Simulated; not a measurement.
# ZrPbO3 (Amm2): band structure with r2SCAN

Aim: the band structure of ZrPbO3 with r2SCAN.

Program: an electronic-structure code. These are calculated values, not measurements. Logs are shortened: lines on timing, memory, paths and dates and some standing lists are left out, and cuts for length are marked.

### Step 1. Starting point

Symmetry: Amm2, No. 38, orthorhombic system. Conventional cell: a = 4.134 Å, b = 5.890 Å, c = 5.897 Å, α = 90.00°, β = 90.00°, γ = 90.00°. Around Pb (site symmetry mm2) lie 12 O at 2.83 to 3.07 Å. Zr (site symmetry mm2) is surrounded by 6 O at 2.06 to 2.11 Å. O (site symmetry mm2) is surrounded by 2 Zr at 2.07 Å. O (site symmetry m) is surrounded by 2 Zr at 2.06 to 2.11 Å.

### Step 2. Band structure, r2SCAN

Input file input.yaml:

```yaml
crystal:
  lattice:
    - [4.134, 0.0, 0.0]
    - [0.0, 2.945, 2.9485]
    - [0.0, -2.945, 2.9485]
  atoms:
    - { symbol: Pb, position: [0.0, 0.0, 0.0] }
    - { symbol: Zr, position: [0.5, 0.531, 0.531] }
    - { symbol: O, position: [0.0, 0.52, 0.52] }
    - { symbol: O, position: [0.5, 0.038, 0.518] }
    - { symbol: O, position: [0.5, 0.518, 0.038] }
hamiltonian:
  xc: r2scan
  pseudopotentials: { kind: paw }
kpoints:
  mp_grid: { grid: [7, 7, 7] }
  band_path:
    path:
      - [[0.0, 0.0, 0.0], [0.0, 0.4994068301, -0.4994068301], [0.0, 0.0, -0.5], [-0.5, 0.0, -0.5], [-0.5, 0.4994068301, -0.4994068301], [-0.5, 0.0, 0.0], [0.0, 0.0, 0.0], [0.0, -0.5, -0.5], [0.0, -0.4994068301, -0.5005931699], [-0.5, -0.4994068301, -0.5005931699], [-0.5, -0.5, -0.5], [0.0, -0.5, -0.5]]
      - [[-0.5, 0.0, 0.0], [-0.5, -0.5, -0.5]]
    npoints: 14
scf:
  occupations: { method: fermi_dirac, width: 0.05 }
  n_extra_bands: 12
output:
  forces: true
  stress: true
  eigenvalues: true
  fatbands: true
```

Potentials or basis: built-in PAW.

The run is started by

```bash
> dft run input.yaml --threads 2 --pin off --max-ram 5632MiB --backend cpu --events-out ev --progress --plain --runs-dir out
```

What it wrote:

```text
Warning: RAYON_NUM_THREADS=2 ignored (pool sized by the plan → 2); use --threads N
scf.n_extra_bands = 12 over 22 filled bands (N_el = 44.0): the run solves 34 bands
Engine: dft, x86_64-unknown-linux-gnu
Pseudopotentials: kind: paw
Pseudopotential: Pb, paw, valence charge 14, recommended cutoff 500 eV (meta_gga), Pb.paw
Pseudopotential: Zr, paw, valence charge 12, recommended cutoff 500 eV (meta_gga), Zr.paw
Pseudopotential: O, paw, valence charge 6, recommended cutoff 500 eV (meta_gga), O.paw
Functional definition: r2SCAN
  parameter k0 = 0.174
  parameter k1 = 0.065
  parameter a1 = 4.9479
  exchange = r2scan_x(k0 = k0, k1 = k1, a1 = a1)
  correlation = r2scan_c
Crystal: 5 atoms, lattice volume = 71.794 Å³
Basis set: ecut = 500 eV, 1831 PW (Γ), exchange–correlation on 128×128×128 points (64 copies of the dense FFT grid, shifted against one another)
Bands: 34, of which v1, the nominal top of the filled ones, is band 22 counted from 1 (21 counted from 0)
Symmetry: 4 space group operations
Space group: Amm2 (ITA 38), of the structure as read, at distance tolerance 4.2e-5 Å
k-points: 64 of 343 (time reversal used)
Non-local potential: Pb, projectors of the file, l = 0: 2, l = 1: 2, l = 2: 2, l = 3: 2
Non-local potential: Zr, projectors of the file, l = 0: 3, l = 1: 2, l = 2: 2, l = 3: 2
Non-local potential: O, projectors of the file, l = 0: 2, l = 1: 2, l = 2: 1
PAW form: soft (Blöchl's): semilocal exchange-correlation on the pseudo side does not see the compensation charge
PAW frozen core: Pb, regenerated for the run's functional (the file was generated under x = pbe(κ = 0.804, μ = 0.2195149727645171), c = pbe(β = 0.06672455060314922))
PAW frozen core: Zr, regenerated for the run's functional (the file was generated under x = pbe(κ = 0.804, μ = 0.2195149727645171), c = pbe(β = 0.06672455060314922))
PAW frozen core: O, regenerated for the run's functional (the file was generated under x = pbe(κ = 0.804, μ = 0.2195149727645171), c = pbe(β = 0.06672455060314922))
PAW one-centre angular grid: Pb, 590 points (default); XC on 160 Gauss nodes
PAW one-centre angular grid: Zr, 590 points (default); XC on 160 Gauss nodes
PAW one-centre angular grid: O, 302 points (default); XC on 160 Gauss nodes
Initial density: superposition of atomic densities (neutral atoms: chi_scale 0, normalization atom), corrected by the library's trained network
Initial wavefunctions: pseudopotential atomic-orbital guess
Functional: x = r2scan, c = r2scan; τ floored in thin density (d = 2e-4 eV/Å³)
SCF iter   1: F=—  HF=-17826.958984 eV  |F-HF|=—  |Δ(HF+E_count)|=         —  Δρ=1.15e-2  dr2=1.12e-1  dr2_τ=2.24e-1  ethr=1.77e-3  ⟨swp⟩=6.1  Hψ=10072  notcnv=0  defer=29
preconditioner: auto → Resta (q_TF=auto, 2.515 Å⁻¹)  ε∞=2.9  [insulator: Δε(μ)=3.300 eV  Ē_g=20.426 eV  σ=0.050 eV  W_gap=1.00  n_scr=18 (ndim 8)  ℏωp=28.4 eV  f_vac=0.000  D(μ)=0.00/eV (n_scr^D=0)  ε∞_Penn≈2.9]
SCF iter   2: F=—  HF=-17827.013612 eV  |F-HF|=—  |Δ(HF+E_count)|=   5.46e-2  Δρ=5.68e-3  dr2=8.56e-3  dr2_τ=4.54e-3  ethr=2.54e-4  ⟨swp⟩=2.1  Hψ=4159  notcnv=0  defer=353
SCF iter   3: F=—  HF=-17827.013162 eV  |F-HF|=—  |Δ(HF+E_count)|=   4.49e-4  Δρ=2.38e-3  dr2=2.51e-3  dr2_τ=2.23e-4  ethr=1.94e-5  ⟨swp⟩=2.9  Hψ=3230  notcnv=0  defer=353
SCF iter   4: F=—  HF=-17827.012928 eV  |F-HF|=—  |Δ(HF+E_count)|=   2.34e-4  Δρ=4.69e-4  dr2=8.04e-5  dr2_τ=1.46e-5  ethr=5.70e-6  ⟨swp⟩=2.7  Hψ=3190  notcnv=0  defer=353
SCF iter   5: F=—  HF=-17827.012951 eV  |F-HF|=—  |Δ(HF+E_count)|=   2.33e-5  Δρ=1.18e-4  dr2=8.37e-6  dr2_τ=1.00e-6  ethr=1.83e-7  ⟨swp⟩=2.0  Hψ=2648  notcnv=0  defer=353
SCF iter   6: F=—  HF=-17827.012952 eV  |F-HF|=—  |Δ(HF+E_count)|=   1.13e-6  Δρ=7.09e-5  dr2=2.89e-6  dr2_τ=4.16e-7  ethr=1.90e-8  ⟨swp⟩=2.0  Hψ=2972  notcnv=0  defer=353
SCF iter   7: F=—  HF=-17827.012952 eV  |F-HF|=—  |Δ(HF+E_count)|=   2.10e-7  Δρ=1.26e-5  dr2=1.12e-7  dr2_τ=1.17e-8  ethr=6.56e-9  ⟨swp⟩=2.0  Hψ=2852  notcnv=0  defer=353
SCF iter   8: F=-17827.012952 eV  HF=-17827.012952 eV  |F-HF|=8.00e-11  |Δ(HF+E_count)|=   6.60e-9  Δρ=2.61e-6  dr2=4.29e-9  dr2_τ=2.28e-10  ethr=2.27e-10  ⟨swp⟩=10.3  Hψ=9646  notcnv=0
SCF 1 converged in 8 iterations: F = -17827.012952 eV  dr2 = 4.29e-9
NSCF: frozen V_eff on 170 k-points
SCF converged after 8 iterations
Free energy (F): -17827.012952 eV
Harris-Foulkes:  -17827.012952 eV  (|F-HF|=8.00e-11)
Internal energy: -17827.012952 eV  (E = F + TS)
E sigma→0 (E₀):  -17827.012952 eV
Fermi energy:    10.871244 eV
--- Per-component energies (eV) ---
  E_band       = -155.761049
  E_kinetic    = 1149.769544
  E_local      = -2514.806749  (includes V_loc(G=0)·N_el)
  E_nonlocal   = 567.501640
  E_hartree    = 900.506315
  E_xc         = -588.079772
  E_vxc        = -678.036791  (∫ρ·V_xc dr)
  E_paw        = -13878.249685  (= ΣΔE_a)
  E_vpaw       = -524.647742  (= ΣTr[D̂ρ^β])
  E_aug_tail   = 0.002996  (compensation charges beyond the density's cutoff)
  E_vtau       = 43.442106  (kinetic-family band-sum trace: ∫τ·v_τ [+ j·A + Jᵃ·Aᵃ] dr)
  E_ewald      = -3464.362179
  E_core_change = 0.704938  (= ΣΔE_core)
  E_smearing   = -0.000000  (= −TS)
  E_closure    = -0.000000  (closes the sum)
  Σ components = -17827.012952   (vs F -17827.012952, Δ=0.00e0)
--- Forces (eV/Å), atoms counted from 1 ---
  atom   1  Pb     0.00000000     0.00000000     0.21510922
  atom   2  Zr     0.00000000     0.00000000    -0.13938916
  atom   3  O      0.00000000     0.00000000     0.58922349
  atom   4  O      0.00000000    -0.94701729    -0.33248092
  atom   5  O      0.00000000     0.94701729    -0.33248092
  max |Σ_I F_I| component: 1.83e-5 eV/Å
--- Stress (GPa, compression-positive) ---
        2.097241       0.000000       0.000000
        0.000000      -0.289871       0.000000
        0.000000       0.000000       0.307939
  P = ⅓ Tr σ = 0.7051 GPa (7.051 kbar)
--- Band table (eV; the first three rows and the last of 64) ---
  k-point 0: bands = ["-39.1189", "-16.5933", "-16.5857", "-16.5750", "-8.4398", "-8.0442", "-7.9979", "-6.9967", "-6.9950", "-6.9919", "-6.9095", "-6.9008", "3.0973", "6.7865", "6.7933", "6.8278", "8.2467", "8.2705", "8.2972", "8.8354", "8.8584", "8.8614", "13.4815", "13.4835", "13.5566", "16.2100", "16.3359", "16.4041", "17.3265", "17.4357", "19.5205", "19.5939", "21.4941", "26.4576"]
  k-point 1: bands = ["-39.1182", "-16.6429", "-16.5920", "-16.5786", "-8.3661", "-8.0133", "-7.8706", "-6.9990", "-6.9988", "-6.9928", "-6.9280", "-6.8879", "2.9162", "6.7432", "6.8498", "6.9883", "8.1096", "8.1675", "8.2258", "8.3933", "8.8168", "8.8327", "13.5274", "13.8237", "13.8926", "15.2766", "16.1845", "16.2920", "17.4329", "18.0669", "19.7775", "20.2321", "22.2895", "25.8797"]
  k-point 2: bands = ["-39.1165", "-16.7758", "-16.5892", "-16.5760", "-8.2675", "-7.9627", "-7.5074", "-7.0109", "-7.0056", "-6.9928", "-6.9740", "-6.8250", "2.5698", "6.3399", "6.8536", "6.8778", "7.8525", "7.9130", "8.1244", "8.4537", "8.8016", "8.8207", "13.5637", "13.5863", "14.5891", "14.6101", "16.1024", "16.1687", "17.4830", "19.2946", "20.4098", "21.1752", "24.3003", "24.9708"]
  k-point 63: bands = ["-39.1074", "-16.9011", "-16.8649", "-16.8531", "-7.3787", "-7.3557", "-7.3525", "-6.9730", "-6.9725", "-6.5136", "-6.5018", "-6.4924", "2.9755", "4.8899", "4.9351", "5.4170", "5.4933", "5.5266", "5.9181", "9.2048", "9.2071", "9.2315", "14.8905", "15.3354", "15.3684", "16.8025", "16.8737", "16.9189", "21.0653", "21.0907", "21.3933", "22.1261", "22.2595", "24.8587"]
```

bands.tsv:

```text
# k_distance	band_0	band_1	band_2	band_3	band_4	band_5	band_6	band_7	band_8	band_9	band_10	band_11	band_12	band_13	band_14	band_15	band_16	band_17	band_18	band_19	band_20	band_21	band_22	band_23	band_24	band_25	band_26	band_27	band_28	band_29	band_30	band_31	band_32	band_33
[... 191 lines left out ...]
8.810181	-49.978065	-27.787167	-27.749402	-27.738113	-18.231521	-18.221696	-18.218273	-17.840171	-17.839380	-17.324600	-17.311942	-17.302165	-7.569810	-6.079716	-6.044084	-5.967074	-5.588473	-5.502841	-5.081978	-1.589606	-1.582634	-1.579437	4.542932	4.571431	4.615587	6.088259	6.157663	6.200421	9.841928	9.911592	9.935542	11.427281	11.582763	14.108437
```

Wall time 72 s (2 threads of Intel Xeon at 2.50GHz (Skylake/Cascade Lake), shared host); peak memory 0.64 GiB.

What came out:

```yaml
Free_energy: -17827.0130 eV
Pressure: 0.7 GPa
Largest_force: 1.004 eV/Å
Band_gap_along_the_path: 2.83 eV, direct
```

Forces on the atoms (eV/Å):
```
Pb   0.000  0.000  0.215
Zr   0.000  0.000 -0.139
O    0.000  0.000  0.589
O    0.000 -0.947 -0.332
O    0.000  0.947 -0.332
```

Stress tensor (GPa, compression positive):
```
 2.10  0.00  0.00
 0.00 -0.29  0.00
 0.00  0.00  0.31
```

Levels at the corners of the path, in eV from the valence-band top:
```csv
point,band 20,band 21,band 22,band 23,band 24,band 25
Γ,-0.50,-0.47,-0.47,4.15,4.15,4.23
X,-1.47,-0.82,-0.02,4.85,4.86,4.88
S,-0.52,-0.50,-0.05,2.87,4.27,5.54
R,-1.58,-0.85,-0.02,4.82,4.83,4.90
A,-0.05,-0.04,-0.04,6.08,6.11,6.16
Z,-0.53,-0.50,0.00,2.83,4.29,5.54
Γ,-0.50,-0.47,-0.47,4.15,4.15,4.23
Y,-1.47,-0.82,-0.02,4.85,4.86,4.88
X1,-1.47,-0.82,-0.02,4.85,4.86,4.88
A1,-0.05,-0.04,-0.04,6.08,6.11,6.16
T,-0.05,-0.04,-0.04,6.08,6.11,6.16
Y,-1.47,-0.82,-0.02,4.85,4.86,4.88
Z,-0.53,-0.50,0.00,2.83,4.29,5.54
T,-0.05,-0.04,-0.04,6.08,6.11,6.16
```

Caveat: spin-orbit coupling is left out, which moves the levels of the heavy elements; the PAW data sets come from PBE, with cores solved anew for the run's functional, which leaves a small shift of forces and pressure; forces of over 1 eV/Å show positions far from the minimum, so gaps and moduli don't describe the material at rest.
